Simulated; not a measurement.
## Cd$_{2}$SeS: the gap under pressure

Cd$_{2}$SeS, P3m1, a = 4.251 Å, c = 6.930 Å. The structure is a Materials Project entry; whether it is the stable form wasn't checked. The program: r2SCAN, PAW, 500 eV, Γ-centred 6×6×4 mesh on 4 atoms, Gaussian smearing 0.02 eV; no spin polarisation. Cell and atoms are relaxed at each pressure, and no other structure is tried, so the rows at high pressure may lie past a change of phase. The gap is sought over the whole zone. The pressures are the targets, met within 0.05 GPa.

```
P (GPa) gap y (eV)
   -2.0           ?
    0.0       1.214
    2.0       1.289
    5.0       1.378
   10.0       1.492
   20.0       1.572
   40.0       0.341
```

**Question.** Fit y = E0 + αP + βP² to the other rows and predict the missing gap.

**Answer.** Least squares on the rows shown. y = 1.1807 + 0.054998 P − 0.0018943 P². So α = 55.0 meV/GPa, but the rows at 0 and 2 GPa alone give 38 meV/GPa, so the parabola doesn't give the slope at zero pressure. With a term in P³ added, the coefficient of P becomes 0.03207, 42 % less, which shows how far this figure hangs on the form. At P = -2.0 the fit asked for gives 1.063 eV. The run gave 1.129 eV, so the fit is 0.066 eV too low, within twice the rms miss on the fitted rows (0.034 eV): the form describes this series only roughly.

Spin-orbit coupling is left out; it would lift a valence top of Se p states by 0.1 to 0.15 eV. The mesh isn't the same in all rows (6×6×4, 12×12×4). Semilocal functionals give gaps under the measured ones; changes of the gap mostly carry over better.

Timing: 14 of the runs behind this (inputs of 4 atoms) needed 26 s to 4.6 min of wall time each (median 58 s), on one thread of Intel Xeon 6975P-C (Granite Rapids) or Intel Xeon Platinum 8488C (Sapphire Rapids). Among them: r2SCAN cell relaxation, 80 s. Launch command: `dft run input.yaml --threads 1 --pin off --max-ram 2560MiB --backend cpu --events-out ev --progress --plain --runs-dir out`. The hosts were shared, so the times are rough. The program was a development build.
